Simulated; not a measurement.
Run on CSO: DFT, PBE, norm-conserving pseudopotentials, the program's default files, scalar-relativistic. This run: the undistorted cell.

The cell is Materials Project entry mp-28240, used as a structure alone.

Command: `dft run input.yaml --threads 1 --pin off --max-ram 3072MiB --backend cpu --events-out ev --progress --plain --runs-dir out` It took 13 s on 1 thread of Arm Neoverse V2, on a shared host, peak memory 0.41 GiB.

```yaml
crystal:
  lattice:
    - [3.2939890256, 1.9017854506, 2.0235195782]
    - [-3.2939890256, 1.9017854506, 2.0235195782]
    - [0.0, -3.8035709013, 2.0235195782]
  atoms:
    - { symbol: C, position: [0.797703, 0.797703, 0.797703] }
    - { symbol: S, position: [0.541004, 0.541004, 0.541004] }
    - { symbol: O, position: [0.991493, 0.991493, 0.991493] }
kpoints:
  mp_grid: { grid: [6, 6, 6] }
scf:
  occupations: { method: fermi_dirac, width: 0.03 }
hamiltonian:
  xc: pbe
  pseudopotentials: { kind: nc }
output:
  forces: true
  stress: true
  eigenvalues: true
  populations: true
```

Output:

```
Engine: dft
Pseudopotentials: kind: nc
Pseudopotential: C, nc, valence charge 4, recommended cutoff 1115.666836 eV (normal), C.nc.paw
Pseudopotential: S, nc, valence charge 6, recommended cutoff 770 eV (normal), S.nc.paw (PseudoDojo's, or run here from an input of PseudoDojo's: the run reads no file of this project's for it)
Pseudopotential: O, nc, valence charge 6, recommended cutoff 1240 eV (normal), O.nc.paw
Functional definition: PBE
  parameter kappa = 0.804
  parameter beta = 0.06672455060314922
  exchange = pbe_x(kappa = kappa, mu = beta*pi^2/3)
  correlation = pbe_c(beta = beta)
Crystal: 3 atoms, lattice volume = 76.058 Å³
Basis set: ecut = 1240 eV, 7499 PW (Γ), exchange–correlation on 100×100×100 points (8 copies of the dense FFT grid, shifted against one another)
Bands: 12, of which v1, the nominal top of the filled ones, is band 8 counted from 1 (7 counted from 0)
Symmetry: 6 space group operations
Space group: R3m (ITA 160), of the structure as read, at distance tolerance 4.2e-5 Å
k-points: 32 of 216 (time reversal used)
Non-local potential: C, projectors of the file, l = 0: 2, l = 1: 2
Non-local potential: S, projectors of the file, l = 0: 2, l = 1: 2, l = 2: 2
Non-local potential: O, projectors of the file, l = 0: 2, l = 1: 2, l = 2: 1
Initial density: superposition of atomic densities (chi_scale 0.1, normalization cell, long waves kept (reshape's long-wave potential 0.09 eV rms))
Initial wavefunctions: pseudopotential atomic-orbital guess
Functional: x = pbe(κ = 0.804, μ = 0.2195149727645171), c = pbe(β = 0.06672455060314922)
SCF iter   1: F=—  HF=-927.708063 eV  |F-HF|=—  |Δ(HF+E_count)|=         —  Δρ=6.00e-2  dr2=2.54e0  ethr=3.10e-3  ⟨swp⟩=9.1  Hψ=3716  notcnv=0
preconditioner: auto → none  [insulator: Δε(μ)=5.216 eV  Ē_g=11.608 eV  σ=0.030 eV  W_gap=1.00  n_scr=12 (ndim 8)  ℏωp=15.9 eV  f_vac=0.111  D(μ)=0.00/eV (n_scr^D=0)  ε∞_Penn≈2.9]
SCF iter   2: F=—  HF=-926.977435 eV  |F-HF|=—  |Δ(HF+E_count)|=   7.31e-1  Δρ=3.47e-2  dr2=7.17e-1  ethr=3.10e-3  ⟨swp⟩=4.0  Hψ=1278  notcnv=0
SCF iter   3: F=—  HF=-926.868916 eV  |F-HF|=—  |Δ(HF+E_count)|=   1.09e-1  Δρ=2.28e-2  dr2=2.67e-1  ethr=3.10e-3  ⟨swp⟩=3.0  Hψ=1069  notcnv=0
SCF iter   4: F=—  HF=-926.818356 eV  |F-HF|=—  |Δ(HF+E_count)|=   5.06e-2  Δρ=7.95e-3  dr2=2.76e-2  ethr=1.67e-3  ⟨swp⟩=2.2  Hψ=591  notcnv=0
SCF iter   5: F=—  HF=-926.814159 eV  |F-HF|=—  |Δ(HF+E_count)|=   4.20e-3  Δρ=3.47e-3  dr2=7.80e-3  ethr=1.72e-4  ⟨swp⟩=3.4  Hψ=889  notcnv=0
SCF iter   6: F=—  HF=-926.812742 eV  |F-HF|=—  |Δ(HF+E_count)|=   1.42e-3  Δρ=6.15e-4  dr2=1.95e-4  ethr=4.88e-5  ⟨swp⟩=2.1  Hψ=563  notcnv=0
SCF iter   7: F=—  HF=-926.812725 eV  |F-HF|=—  |Δ(HF+E_count)|=   1.69e-5  Δρ=1.12e-4  dr2=3.55e-6  ethr=1.22e-6  ⟨swp⟩=2.5  Hψ=721  notcnv=0
SCF iter   8: F=—  HF=-926.812795 eV  |F-HF|=—  |Δ(HF+E_count)|=   6.96e-5  Δρ=2.49e-5  dr2=1.53e-7  ethr=2.22e-8  ⟨swp⟩=2.8  Hψ=675  notcnv=0
SCF iter   9: F=-926.812795 eV  HF=-926.812795 eV  |F-HF|=2.33e-9  |Δ(HF+E_count)|=   1.13e-7  Δρ=3.59e-6  dr2=4.18e-9  ethr=6.25e-10  ⟨swp⟩=8.5  Hψ=2543  notcnv=0
SCF 1 converged in 9 iterations: F = -926.812795 eV  dr2 = 4.18e-9
SCF converged after 9 iterations
Free energy (F): -926.812795 eV
Harris-Foulkes:  -926.812795 eV  (|F-HF|=2.33e-9)
Internal energy: -926.812795 eV  (E = F + TS)
E sigma→0 (E₀):  -926.812795 eV
Fermi energy:    0.711539 eV
--- Per-component energies (eV) ---
  E_band       = -136.054301
  E_kinetic    = 526.423049
  E_local      = -1074.163011  (includes V_loc(G=0)·N_el)
  E_nonlocal   = -35.467963
  E_hartree    = 358.891482
  E_xc         = -267.489218
  E_vxc        = -270.629021  (∫ρ·V_xc dr)
  E_ewald      = -435.007134
  E_smearing   = -0.000000  (= −TS)
  E_closure    = -0.000000  (closes the sum)
  Σ components = -926.812795   (vs F -926.812795, Δ=0.00e0)
--- Forces (eV/Å), atoms counted from 1 ---
  atom   1  C      0.00000000    -0.00000000     0.92587902
  atom   2  S     -0.00000000     0.00000000    -0.23966332
  atom   3  O      0.00000000     0.00000000    -0.68622417
  max |Σ_I F_I| component: 8.47e-6 eV/Å
--- Stress (GPa, compression-positive) ---
        0.303072      -0.000000      -0.000000
        0.000000       0.303072       0.000000
        0.000000       0.000000      -0.711371
  P = ⅓ Tr σ = -0.0351 GPa (-0.351 kbar)
--- Band table (eV; the first three rows and the last of 32) ---
  k-point 0: bands = ["-22.8604", "-15.1117", "-8.1563", "-5.8495", "-5.8495", "-5.8066", "-1.8853", "-1.8853", "3.2086", "3.2086", "3.9027", "6.8192"]
  k-point 1: bands = ["-22.8583", "-15.1095", "-8.0778", "-5.9922", "-5.8530", "-5.8490", "-1.9624", "-1.8526", "3.2377", "3.3021", "4.3603", "6.8025"]
  k-point 2: bands = ["-22.8542", "-15.1052", "-7.8872", "-6.3010", "-5.9358", "-5.8597", "-2.1070", "-1.7860", "3.2952", "3.5873", "5.3812", "6.7741"]
  k-point 31: bands = ["-22.8403", "-15.0337", "-7.8507", "-6.2711", "-6.1771", "-6.1771", "-2.2301", "-2.2301", "3.9422", "3.9422", "5.8415", "7.8715"]
--- Löwdin populations: 3 sites ---
  site symbol       q [e]
     0      C      3.7153
     1      S      5.8526
     2      O      6.2180
  spilling = 0.013382 (of n_electrons = 16.000000)
```

populations.tsv:

```
# site	symbol	l	j	q
# orbitals = lowdin
# n_electrons = 16.000000
# spilling = 0.013382
0	C	0_2S	-	0.947216
0	C	1_2P	-	2.768068
1	S	0_3S	-	1.719652
1	S	1_3P	-	4.132936
2	O	0_2S	-	1.642889
2	O	1_2P	-	4.575122
```

Next run (one bond, the shortest of the undistorted cell, set to 1.235 Å), as changes to the input before:

```diff
   atoms:
-    - { symbol: C, position: [0.797703, 0.797703, 0.797703] }
+    - { symbol: C, position: [0.79285825, 0.79285825, 0.79285825] }
-    - { symbol: O, position: [0.991493, 0.991493, 0.991493] }
+    - { symbol: O, position: [0.99633775, 0.99633775, 0.99633775] }
 kpoints:
```

Command: `dft run input.yaml --threads 1 --pin off --max-ram 3072MiB --backend cpu --events-out ev --progress --plain --runs-dir out` It took 14 s on 1 thread of Arm Neoverse V2, on a shared host, peak memory 0.41 GiB.

Results part of the output:

```
SCF 1 converged in 9 iterations: F = -926.621313 eV  dr2 = 1.15e-8
SCF converged after 9 iterations
Free energy (F): -926.621313 eV
Harris-Foulkes:  -926.621313 eV  (|F-HF|=3.13e-9)
Internal energy: -926.621313 eV  (E = F + TS)
E sigma→0 (E₀):  -926.621313 eV
Fermi energy:    0.529384 eV
--- Per-component energies (eV) ---
  E_band       = -132.899138
  E_kinetic    = 522.391240
  E_local      = -1055.406287  (includes V_loc(G=0)·N_el)
  E_nonlocal   = -33.795662
  E_hartree    = 351.730795
  E_xc         = -266.642086
  E_vxc        = -269.548095  (∫ρ·V_xc dr)
  E_ewald      = -444.899313
  E_smearing   = -0.000000  (= −TS)
  E_closure    = 0.000000  (closes the sum)
  Σ components = -926.621313   (vs F -926.621313, Δ=0.00e0)
--- Forces (eV/Å), atoms counted from 1 ---
  atom   1  C      0.00000000    -0.00000000     6.12310199
  atom   2  S      0.00000000     0.00000000    -1.39437088
  atom   3  O     -0.00000000     0.00000000    -4.72871905
  max |Σ_I F_I| component: 1.21e-5 eV/Å
--- Stress (GPa, compression-positive) ---
        0.290986       0.000000       0.000000
        0.000000       0.290986       0.000000
       -0.000000       0.000000      -7.684800
  P = ⅓ Tr σ = -2.3676 GPa (-23.676 kbar)
--- Band table (eV; the first three rows and the last of 32) ---
  k-point 0: bands = ["-21.8685", "-15.4275", "-8.0794", "-5.7377", "-5.3025", "-5.3025", "-2.0574", "-2.0574", "2.9849", "2.9849", "3.8609", "6.8269"]
  k-point 1: bands = ["-21.8656", "-15.4270", "-7.9916", "-5.8809", "-5.3747", "-5.3080", "-2.1142", "-2.0226", "3.0130", "3.0811", "4.3117", "6.8353"]
  k-point 2: bands = ["-21.8599", "-15.4260", "-7.7738", "-6.2170", "-5.4982", "-5.3190", "-2.2269", "-1.9520", "3.0687", "3.3522", "5.3469", "6.8611"]
  k-point 31: bands = ["-21.8422", "-15.3617", "-7.7345", "-6.2601", "-5.7043", "-5.7043", "-2.3262", "-2.3262", "3.6919", "3.6919", "6.0144", "7.9569"]
--- Löwdin populations: 3 sites ---
  site symbol       q [e]
     0      C      3.7544
     1      S      5.7728
     2      O      6.2654
  spilling = 0.012959 (of n_electrons = 16.000000)
```

Next run (one bond, the shortest of the undistorted cell, set to 1.000 Å), as changes to the input before:

```diff
   atoms:
-    - { symbol: C, position: [0.79285825, 0.79285825, 0.79285825] }
+    - { symbol: C, position: [0.81223725, 0.81223725, 0.81223725] }
-    - { symbol: O, position: [0.99633775, 0.99633775, 0.99633775] }
+    - { symbol: O, position: [0.97695875, 0.97695875, 0.97695875] }
 kpoints:
```

Results part of the output:

```
SCF 1 converged in 8 iterations: F = -924.768756 eV  dr2 = 7.52e-8
SCF converged after 8 iterations
Free energy (F): -924.768756 eV
Harris-Foulkes:  -924.768756 eV  (|F-HF|=2.32e-8)
Internal energy: -924.768756 eV  (E = F + TS)
E sigma→0 (E₀):  -924.768756 eV
Fermi energy:    1.412185 eV
--- Per-component energies (eV) ---
  E_band       = -148.402046
  E_kinetic    = 546.664163
  E_local      = -1150.474562  (includes V_loc(G=0)·N_el)
  E_nonlocal   = -42.206124
  E_hartree    = 386.599515
  E_xc         = -271.477351
  E_vxc        = -275.582119  (∫ρ·V_xc dr)
  E_ewald      = -393.874398
  E_smearing   = -0.000000  (= −TS)
  E_closure    = 0.000000  (closes the sum)
  Σ components = -924.768756   (vs F -924.768756, Δ=0.00e0)
--- Forces (eV/Å), atoms counted from 1 ---
  atom   1  C      0.00000000     0.00000000   -30.25581721
  atom   2  S      0.00000000    -0.00000000     1.78075791
  atom   3  O     -0.00000000    -0.00000000    28.47518220
  max |Σ_I F_I| component: 1.23e-4 eV/Å
--- Stress (GPa, compression-positive) ---
        0.156253       0.000000       0.000000
        0.000000       0.156253      -0.000000
        0.000000      -0.000000      54.142983
  P = ⅓ Tr σ = 18.1518 GPa (181.518 kbar)
--- Band table (eV; the first three rows and the last of 32) ---
  k-point 0: bands = ["-26.1460", "-14.1899", "-8.6150", "-8.1212", "-8.1212", "-5.8806", "-1.2274", "-1.2274", "3.8809", "4.1226", "4.1226", "6.6522"]
  k-point 1: bands = ["-26.1451", "-14.1830", "-8.5764", "-8.1513", "-8.1213", "-5.9505", "-1.3558", "-1.1989", "4.0469", "4.1635", "4.5184", "6.5851"]
  k-point 2: bands = ["-26.1434", "-14.1691", "-8.4884", "-8.2164", "-8.1215", "-6.0956", "-1.5799", "-1.1408", "4.2460", "4.4948", "5.3228", "6.4887"]
  k-point 31: bands = ["-26.1367", "-14.0753", "-8.4504", "-8.2873", "-8.2873", "-6.1576", "-1.7594", "-1.7594", "4.9935", "4.9935", "5.2051", "7.6049"]
--- Löwdin populations: 3 sites ---
  site symbol       q [e]
     0      C      3.5931
     1      S      6.0902
     2      O      6.0595
  spilling = 0.016077 (of n_electrons = 16.000000)
```

The norm-conserving files are those that the library serves for this functional.
